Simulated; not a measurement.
# ZrSe2 (P-3m1): settings compared

The runs below take ZrSe2 through phonons, elastic constants, with PBE, PBEsol.

Everything below comes from runs of the program. Logs are shortened: lines on timing, memory, paths and dates and some standing lists are left out, and cuts for length are marked.

**The experiment to reproduce.**

From “Stress-Tuned Optical Transitions in Layered 1T-MX2 (M= Hf, Zr, Sn; X= S, Se) Crystals”, 2022, arxiv:2210.12074, for a bulk crystal of ZrSe2: band gap 1.2 eV (indirect).

How close the calculation comes is told below.

## 1. The crystal as given

It takes space group P-3m1 (No. 164, trigonal). The conventional cell has a = 3.798 Å, b = 3.798 Å, c = 6.192 Å, α = 90.00°, β = 90.00°, γ = 120.00°. Zr (site symmetry -3m) is surrounded by 6 Se at 2.68 Å. Se (site symmetry 3m) has 3 Zr at 2.68 Å as nearest neighbours.

## 2. Phonons, PBE

Contents of input.yaml:

```yaml
crystal:
  lattice:
    - [3.798, 0.0, 0.0]
    - [-1.899, 3.2891644836, 0.0]
    - [0.0, 0.0, 6.192]
  atoms:
    - { symbol: Zr, position: [0.0, 0.0, 0.0] }
    - { symbol: Se, position: [0.6666666667, 0.3333333333, 0.75] }
    - { symbol: Se, position: [0.3333333333, 0.6666666667, 0.25] }
kpoints:
  mp_grid: { grid: [8, 8, 5] }
scf:
  occupations: { method: fermi_dirac, width: 0.05 }
hamiltonian:
  xc: pbe
  pseudopotentials: { kind: all_electron, lapw: { basis_error: 0.002 } }
output: {}
phonons:
  method: fd
  supercell: [1, 1, 1]
```

Potentials or basis: all-electron LAPW, scalar-relativistic.

Command:

```sh
dft run input.yaml --threads 2 --pin off --max-ram 6144MiB --backend cpu --events-out ev --progress --plain --runs-dir out
```

Standard output:

```text
Warning: RAYON_NUM_THREADS=2 ignored (pool sized by the plan → 2); use --threads N
LAPW: plane waves up to 7.814 Å⁻¹, error target 2.0e-3 eV per atom; small_component_spin mean_spin; Se in spheres of 1.295 Å, 24 of its electrons in bands, Dirac shells []; Zr in spheres of 1.308 Å, 30 of its electrons in bands, Dirac shells [] (how accurate: hamiltonian.pseudopotentials.lapw.basis_error, Limitations)
Engine: dft, x86_64-unknown-linux-gnu
Pseudopotentials: kind: all_electron
Pseudopotential: Zr, LAPW, valence charge 30, lapw/all_electron/scalar/gaussian/Zr, Koelling and Harmon's equation, gaussian nucleus
Pseudopotential: Se, LAPW, valence charge 24, lapw/all_electron/scalar/gaussian/Se, Koelling and Harmon's equation, gaussian nucleus
Functional definition: PBE
  parameter kappa = 0.804
  parameter beta = 0.06672455060314922
  exchange = pbe_x(kappa = kappa, mu = beta*pi^2/3)
  correlation = pbe_c(beta = beta)
Crystal: 3 atoms, lattice volume = 77.352 Å³
Basis set: ecut = 232.60868719909595 eV, 615 PW (Γ), exchange–correlation at level 2
Bands: 47, of which v1, the nominal top of the filled ones, is band 39 counted from 1 (38 counted from 0)
Symmetry: 12 space group operations
k-points: 40 of 320
Non-local potential: Zr, projectors of the file, none
Non-local potential: Se, projectors of the file, none
Initial density: superposition of atomic densities (chi_scale 0.1, normalization cell, long waves kept (reshape's long-wave potential 0.17 eV rms))
Initial wavefunctions: plane waves of lowest kinetic energy (no species holds an atomic orbital)
Functional: x = pbe(κ = 0.804, μ = 0.2195149727645171), c = pbe(β = 0.06672455060314922)
iter 1 solved again at ethr=1.82e-3 eV; its pass at ethr=1.00e-1 eV (dr2=1.42e0 eV) is discarded
SCF iter   1: F=—  HF=-230182.924964 eV  |F-HF|=—  |Δ(HF+E_count)|=         —  Δρ=3.42e-2  dr2=1.42e0  ethr=1.82e-3  ⟨swp⟩=2.0  Hψ=11819  notcnv=0
preconditioner: auto → Resta (q_TF=auto, 2.732 Å⁻¹)  ε∞=3.9  [insulator: Δε(μ)=1.010 eV  Ē_g=9.985 eV  σ=0.050 eV  W_gap=1.00  n_scr=22 (ndim 8)  ℏωp=16.9 eV  f_vac=0.157  D(μ)=0.00/eV (n_scr^D=0)  ε∞_Penn≈3.9]
SCF iter   2: F=—  HF=-230182.530997 eV  |F-HF|=—  |Δ(HF+E_count)|=   3.94e-1  Δρ=1.51e-2  dr2=3.67e-1  ethr=1.82e-3  ⟨swp⟩=2.1  Hψ=5923  notcnv=0
SCF iter   3: F=—  HF=-230182.493272 eV  |F-HF|=—  |Δ(HF+E_count)|=   3.77e-2  Δρ=9.90e-3  dr2=1.20e-1  ethr=4.71e-4  ⟨swp⟩=2.1  Hψ=5901  notcnv=0
iter 4 solved again at ethr=6.45e-6 eV; its pass at ethr=1.53e-4 eV (dr2=5.03e-3 eV) is discarded
SCF iter   4: F=—  HF=-230182.483585 eV  |F-HF|=—  |Δ(HF+E_count)|=         —  Δρ=1.82e-3  dr2=5.03e-3  ethr=6.45e-6  ⟨swp⟩=2.0  Hψ=9715  notcnv=0
the basis was enlarged: its passes take 81.3 KiB over the memory plan, 2 of 2 planned eigensolver slots
SCF iter   5: F=—  HF=-230182.486118 eV  |F-HF|=—  |Δ(HF+E_count)|=   2.53e-3  Δρ=5.74e-4  dr2=4.31e-4  ethr=6.45e-6  ⟨swp⟩=2.4  Hψ=5653  notcnv=0
SCF iter   6: F=—  HF=-230182.485984 eV  |F-HF|=—  |Δ(HF+E_count)|=   1.34e-4  Δρ=3.01e-4  dr2=9.06e-5  ethr=5.52e-7  ⟨swp⟩=3.0  Hψ=5663  notcnv=0
SCF iter   7: F=—  HF=-230182.486128 eV  |F-HF|=—  |Δ(HF+E_count)|=   1.44e-4  Δρ=9.60e-5  dr2=1.31e-5  ethr=1.16e-7  ⟨swp⟩=3.0  Hψ=5836  notcnv=0
SCF iter   8: F=—  HF=-230182.486156 eV  |F-HF|=—  |Δ(HF+E_count)|=   2.79e-5  Δρ=2.22e-5  dr2=6.09e-7  ethr=1.68e-8  ⟨swp⟩=3.0  Hψ=5915  notcnv=0
SCF iter   9: F=—  HF=-230182.486157 eV  |F-HF|=—  |Δ(HF+E_count)|=   1.25e-6  Δρ=6.12e-6  dr2=4.60e-8  ethr=7.81e-10  ⟨swp⟩=3.0  Hψ=5882  notcnv=0
SCF iter  10: F=—  HF=-230182.486157 eV  |F-HF|=—  |Δ(HF+E_count)|=   9.46e-8  Δρ=2.50e-6  dr2=9.44e-9  ethr=5.90e-11  ⟨swp⟩=3.0  Hψ=5873  notcnv=0
SCF iter  11: F=—  HF=-230182.486157 eV  |F-HF|=—  |Δ(HF+E_count)|=   9.95e-9  Δρ=1.15e-6  dr2=1.70e-9  ethr=1.28e-11 (applied; sched 1.21e-11)  ⟨swp⟩=3.0  Hψ=5854  notcnv=0
SCF iter  12: F=-230182.486157 eV  HF=-230182.486157 eV  |F-HF|=2.91e-11  |Δ(HF+E_count)|=   3.93e-9  Δρ=3.46e-7  dr2=3.38e-10  ethr=1.26e-11 (applied; sched 2.18e-12)  ⟨swp⟩=3.0  Hψ=5761  notcnv=0
SCF 1 converged in 12 iterations: F = -230182.486157 eV  dr2 = 3.38e-10
Symmetry: 2 space group operations
k-points: 93 of 320 (time reversal used)
Initial density: handed on by an earlier stage of this run
Initial wavefunctions: plane waves of lowest kinetic energy (no species holds an atomic orbital; no wavefunctions were taken with the density)
iter 1 solved again at ethr=2.23e-7 eV; its pass at ethr=1.00e-1 eV (dr2=1.74e-4 eV) is discarded
SCF iter   1: F=—  HF=-230182.485901 eV  |F-HF|=—  |Δ(HF+E_count)|=         —  Δρ=4.04e-4  dr2=1.53e-4  ethr=2.23e-7  ⟨swp⟩=4.9  Hψ=34382  notcnv=0
preconditioner: auto → Resta (q_TF=auto, 2.732 Å⁻¹)  ε∞=4.1  [insulator: Δε(μ)=0.412 eV  Ē_g=9.579 eV  σ=0.050 eV  W_gap=0.97  n_scr=22 (ndim 8)  ℏωp=16.9 eV  f_vac=0.192  D(μ)=0.03/eV (n_scr^D=0)  ε∞_Penn≈4.1]
SCF iter   2: F=—  HF=-230182.485871 eV  |F-HF|=—  |Δ(HF+E_count)|=   2.98e-5  Δρ=2.22e-4  dr2=4.56e-5  ethr=1.96e-7  ⟨swp⟩=2.0  Hψ=13036  notcnv=0
iter 3 solved again at ethr=3.05e-9 eV; its pass at ethr=5.84e-8 eV (dr2=2.38e-6 eV) is discarded
SCF iter   3: F=—  HF=-230182.485864 eV  |F-HF|=—  |Δ(HF+E_count)|=   7.42e-6  Δρ=4.87e-5  dr2=2.37e-6  ethr=3.05e-9  ⟨swp⟩=2.0  Hψ=21995  notcnv=0
SCF iter   4: F=—  HF=-230182.485864 eV  |F-HF|=—  |Δ(HF+E_count)|=   7.88e-7  Δρ=2.01e-5  dr2=8.96e-7  ethr=3.04e-9  ⟨swp⟩=2.8  Hψ=13152  notcnv=0
SCF iter   5: F=—  HF=-230182.485864 eV  |F-HF|=—  |Δ(HF+E_count)|=   2.21e-7  Δρ=6.95e-6  dr2=6.35e-8  ethr=1.15e-9  ⟨swp⟩=2.0  Hψ=13036  notcnv=0
SCF iter   6: F=—  HF=-230182.485864 eV  |F-HF|=—  |Δ(HF+E_count)|=   2.56e-8  Δρ=2.66e-6  dr2=8.05e-9  ethr=8.14e-11  ⟨swp⟩=3.0  Hψ=13350  notcnv=0
SCF iter   7: F=-230182.485864 eV  HF=-230182.485864 eV  |F-HF|=4.07e-10  |Δ(HF+E_count)|=   6.52e-9  Δρ=5.93e-7  dr2=4.65e-10  ethr=1.28e-11 (applied; sched 1.03e-11)  ⟨swp⟩=3.0  Hψ=13557  notcnv=0
SCF 2 converged in 7 iterations: F = -230182.485864 eV  dr2 = 4.65e-10
iter 1 solved again at ethr=3.32e-7 eV; its pass at ethr=1.00e-1 eV (dr2=2.59e-4 eV) is discarded
SCF iter   1: F=—  HF=-230182.487617 eV  |F-HF|=—  |Δ(HF+E_count)|=         —  Δρ=3.96e-4  dr2=2.16e-4  ethr=3.32e-7  ⟨swp⟩=4.9  Hψ=33798  notcnv=0
preconditioner: auto → Resta (q_TF=auto, 2.732 Å⁻¹)  ε∞=4.1  [insulator: Δε(μ)=0.403 eV  Ē_g=9.572 eV  σ=0.050 eV  W_gap=0.96  n_scr=22 (ndim 8)  ℏωp=16.9 eV  f_vac=0.191  D(μ)=0.03/eV (n_scr^D=0)  ε∞_Penn≈4.1]
SCF iter   2: F=—  HF=-230182.487557 eV  |F-HF|=—  |Δ(HF+E_count)|=   6.04e-5  Δρ=2.15e-4  dr2=5.60e-5  ethr=2.77e-7  ⟨swp⟩=2.0  Hψ=13036  notcnv=0
SCF iter   3: F=—  HF=-230182.487539 eV  |F-HF|=—  |Δ(HF+E_count)|=   1.79e-5  Δρ=6.27e-5  dr2=6.17e-6  ethr=7.19e-8  ⟨swp⟩=2.1  Hψ=13041  notcnv=0
SCF iter   4: F=—  HF=-230182.487538 eV  |F-HF|=—  |Δ(HF+E_count)|=   7.84e-7  Δρ=2.84e-5  dr2=1.22e-6  ethr=7.91e-9  ⟨swp⟩=2.0  Hψ=13036  notcnv=0
iter 5 solved again at ethr=8.72e-11 eV; its pass at ethr=1.56e-9 eV (dr2=6.80e-8 eV) is discarded
SCF iter   5: F=—  HF=-230182.487538 eV  |F-HF|=—  |Δ(HF+E_count)|=   1.07e-7  Δρ=7.67e-6  dr2=6.79e-8  ethr=8.72e-11  ⟨swp⟩=2.0  Hψ=21980  notcnv=0
SCF iter   6: F=—  HF=-230182.487538 eV  |F-HF|=—  |Δ(HF+E_count)|=   2.24e-8  Δρ=3.18e-6  dr2=1.05e-8  ethr=8.71e-11  ⟨swp⟩=2.2  Hψ=13061  notcnv=0
SCF iter   7: F=—  HF=-230182.487538 eV  |F-HF|=—  |Δ(HF+E_count)|=   4.77e-9  Δρ=1.20e-6  dr2=1.68e-9  ethr=1.35e-11  ⟨swp⟩=3.0  Hψ=13365  notcnv=0
SCF iter   8: F=-230182.487538 eV  HF=-230182.487538 eV  |F-HF|=2.91e-11  |Δ(HF+E_count)|=   1.54e-9  Δρ=3.66e-7  dr2=1.57e-10  ethr=1.23e-11 (applied; sched 2.16e-12)  ⟨swp⟩=2.1  Hψ=13045  notcnv=0
SCF 3 converged in 8 iterations: F = -230182.487538 eV  dr2 = 1.57e-10
iter 1 solved again at ethr=2.88e-7 eV; its pass at ethr=1.00e-1 eV (dr2=2.25e-4 eV) is discarded
SCF iter   1: F=—  HF=-230182.484328 eV  |F-HF|=—  |Δ(HF+E_count)|=         —  Δρ=4.00e-4  dr2=2.20e-4  ethr=2.88e-7  ⟨swp⟩=4.9  Hψ=33952  notcnv=0
preconditioner: auto → Resta (q_TF=auto, 2.732 Å⁻¹)  ε∞=4.1  [insulator: Δε(μ)=0.416 eV  Ē_g=9.586 eV  σ=0.050 eV  W_gap=0.97  n_scr=22 (ndim 8)  ℏωp=16.9 eV  f_vac=0.193  D(μ)=0.02/eV (n_scr^D=0)  ε∞_Penn≈4.1]
SCF iter   2: F=—  HF=-230182.484266 eV  |F-HF|=—  |Δ(HF+E_count)|=   6.20e-5  Δρ=2.16e-4  dr2=5.65e-5  ethr=2.82e-7  ⟨swp⟩=2.0  Hψ=13036  notcnv=0
SCF iter   3: F=—  HF=-230182.484248 eV  |F-HF|=—  |Δ(HF+E_count)|=   1.80e-5  Δρ=6.47e-5  dr2=6.66e-6  ethr=7.24e-8  ⟨swp⟩=2.1  Hψ=13043  notcnv=0
SCF iter   4: F=—  HF=-230182.484247 eV  |F-HF|=—  |Δ(HF+E_count)|=   9.94e-7  Δρ=2.91e-5  dr2=1.23e-6  ethr=8.54e-9  ⟨swp⟩=2.0  Hψ=13036  notcnv=0
iter 5 solved again at ethr=9.67e-11 eV; its pass at ethr=1.57e-9 eV (dr2=7.54e-8 eV) is discarded
SCF iter   5: F=—  HF=-230182.484247 eV  |F-HF|=—  |Δ(HF+E_count)|=   7.00e-8  Δρ=8.00e-6  dr2=7.53e-8  ethr=9.67e-11  ⟨swp⟩=2.0  Hψ=21980  notcnv=0
SCF iter   6: F=—  HF=-230182.484247 eV  |F-HF|=—  |Δ(HF+E_count)|=   1.75e-8  Δρ=3.15e-6  dr2=1.03e-8  ethr=9.65e-11  ⟨swp⟩=2.2  Hψ=13061  notcnv=0
SCF iter   7: F=—  HF=-230182.484247 eV  |F-HF|=—  |Δ(HF+E_count)|=   5.50e-9  Δρ=1.17e-6  dr2=1.62e-9  ethr=1.32e-11  ⟨swp⟩=3.0  Hψ=13377  notcnv=0
SCF iter   8: F=-230182.484247 eV  HF=-230182.484247 eV  |F-HF|=0.00e0  |Δ(HF+E_count)|=   1.63e-9  Δρ=3.48e-7  dr2=1.38e-10  ethr=1.23e-11 (applied; sched 2.07e-12)  ⟨swp⟩=2.1  Hψ=13048  notcnv=0
SCF 4 converged in 8 iterations: F = -230182.484247 eV  dr2 = 1.38e-10
SCF converged after 12 iterations
Free energy (F): -230182.486157 eV
Harris-Foulkes:  -230182.486157 eV  (|F-HF|=2.91e-11)
Internal energy: -230182.485780 eV  (E = F + TS)
E sigma→0 (E₀):  -230182.485969 eV
Entropy (-TS):   -0.000377 eV (-0.126 meV/atom)
Fermi energy:    9.797098 eV
--- Per-component energies (eV) ---
  E_band       = -7490.268761
  E_kinetic    = 236541.538066
  E_xc         = -7902.974631
  E_electrostatic = -458821.049215  (all electrons and nuclei)
  E_smearing   = -0.000377  (= −TS)
  E_closure    = 0.000000  (closes the sum)
  E_atoms      = -230164.155555  (free atoms, spherical and without spin; not in F)
  Σ components = -230182.486157   (vs F -230182.486157, Δ=0.00e0)
  Basis errors (estimates in eV, not in F): energy 9.0e-4 per atom: plane waves 7.7e-4 (4.5e-4 summed), levels above the bands 6.3e-74, relativity 1.0e-7, radial functions 1.3e-4, core shells 3.0e-10; eigenvalues (radial functions only) 1.4e-6; not estimated: angular momenta, meshes, grids; target (lapw.basis_error) 2.0e-3; muffin-tin radii Se 1.295 Å, Zr 1.308 Å
--- Forces (eV/Å), atoms counted from 1 ---
  atom   1  Zr     0.00000000     0.00000000     0.00000000
  atom   2  Se     0.00000000     0.00000000    -0.28439400
  atom   3  Se     0.00000000    -0.00000000     0.28439400
  max |Σ_I F_I| component: 0.00e0 eV/Å
--- Band table (eV; the first three rows and the last of 40) ---
  k-point 0: bands = ["-389.9565", "-302.8381", "-302.8381", "-302.8349", "-197.5966", "-197.5966", "-160.0067", "-160.0067", "-160.0052", "-159.9858", "-159.9858", "-137.0655", "-137.0655", "-137.0631", "-137.0631", "-137.0631", "-137.0631", "-39.8560", "-37.2873", "-37.2873", "-37.2872", "-37.2872", "-37.2813", "-37.2811", "-37.2798", "-37.2798", "-37.2797", "-37.2797", "-17.9089", "-17.7974", "-17.7974", "-3.6032", "-2.3485", "4.9346", "6.8806", "6.8806", "9.5520", "9.5520", "9.6059", "10.6620", "10.6620", "11.1939", "13.9443", "13.9443", "14.3618", "14.6667", "18.5707"]
  k-point 1: bands = ["-389.9565", "-302.8381", "-302.8381", "-302.8349", "-197.5966", "-197.5966", "-160.0067", "-160.0067", "-160.0052", "-159.9858", "-159.9858", "-137.0655", "-137.0655", "-137.0631", "-137.0631", "-137.0631", "-137.0631", "-39.8560", "-37.2874", "-37.2874", "-37.2872", "-37.2872", "-37.2813", "-37.2812", "-37.2799", "-37.2799", "-37.2796", "-37.2796", "-17.9090", "-17.7974", "-17.7974", "-3.5321", "-2.4587", "5.2131", "6.8963", "6.8963", "8.8896", "9.4939", "9.4939", "10.6528", "10.6528", "11.4166", "14.0746", "14.0746", "14.7788", "14.9691", "18.6497"]
  k-point 2: bands = ["-389.9565", "-302.8381", "-302.8381", "-302.8349", "-197.5966", "-197.5966", "-160.0067", "-160.0067", "-160.0052", "-159.9858", "-159.9858", "-137.0655", "-137.0655", "-137.0631", "-137.0631", "-137.0631", "-137.0631", "-39.8560", "-37.2875", "-37.2875", "-37.2871", "-37.2871", "-37.2813", "-37.2812", "-37.2799", "-37.2799", "-37.2796", "-37.2796", "-17.9092", "-17.7974", "-17.7974", "-3.3767", "-2.6750", "5.8618", "6.9226", "6.9226", "7.7954", "9.4027", "9.4027", "10.6373", "10.6373", "11.5586", "14.2967", "14.2967", "15.0540", "16.0932", "18.5211"]
  k-point 39: bands = ["-389.9565", "-302.8381", "-302.8381", "-302.8349", "-197.5966", "-197.5966", "-160.0067", "-160.0067", "-160.0052", "-159.9858", "-159.9858", "-137.0655", "-137.0655", "-137.0631", "-137.0631", "-137.0631", "-137.0631", "-39.8455", "-37.2874", "-37.2873", "-37.2872", "-37.2840", "-37.2809", "-37.2809", "-37.2796", "-37.2795", "-37.2794", "-37.2793", "-17.9466", "-17.8956", "-17.8598", "-2.4991", "-2.3493", "5.5862", "5.9333", "6.5997", "7.1855", "7.5032", "7.8614", "11.1297", "11.9124", "12.0201", "13.9835", "14.7891", "16.4387", "17.2575", "17.8125"]
--- Phonons: 3 displaced members + reference (amplitude 0.01 Å, Σ member SCF iterations 23) ---
  symmetry images taken by strict's conditions (phonons.symmetry_images: auto; settled by no image being taken that strict refuses)
  ASR residual: 1.692e-3 → 0.000e0 eV/Å²; symmetrization residual: 8.737e-4 eV/Å²
  largest component of a force at the reference: 2.8e-1 eV/Å
  ASR residual per site (eV/Å²): 1.69e-3 9.26e-4 9.26e-4
  Γ frequencies (cm⁻¹): 0.00 0.00 0.00 111.11 111.11 147.49 147.49 188.96 240.86
  density of states and harmonic sums: on the 19×19×10 q-mesh, interpolated from the force constants of a 1×1×1 supercell (no non-analytic term)
  largest difference from the sums on the solved wave vectors: F 5.88e-1 eV, S 8.47e-4 and C_V 2.58e-4 eV/K
  zero-point energy: 0.070436 eV/cell   skipped modes (ω ≤ 0): 3   left out of the sums: 9.23e-5 of the cell's modes: C_V's classical limit lies that fraction below 3 k_B per atom; for a crystal, a wire or a layer, F and S can be off by more, and a phonons.interpolated_qmesh denser along its periods is the remedy for the sampling
```

Wall time 4.3 min (2 threads of Intel Xeon at 2.50GHz (Skylake/Cascade Lake), shared host); peak memory 0.62 GiB.

Results:

```
Free energy                                             : -230182.4862 eV
Largest force                                           : 0.284 eV/Å
Band gap on the k mesh                                  : 0.41 eV, indirect (least direct gap 1.06 eV)
Highest phonon frequency at Γ, LO-TO splitting left out : 241 cm⁻¹
```

Forces on the atoms (eV/Å):
```
Zr   0.000  0.000  0.000
Se   0.000  0.000 -0.284
Se   0.000  0.000  0.284
```

Phonon frequencies in cm⁻¹ (negative: imaginary):
```
              q point                    frequencies
(0.000, 0.000, 0.000)  0 0 0 111 111 147 147 189 241
```

Caveat: an odd mesh through Γ misses points on the zone boundary, where band edges often lie.

(Part 1 of 2 ends here.)
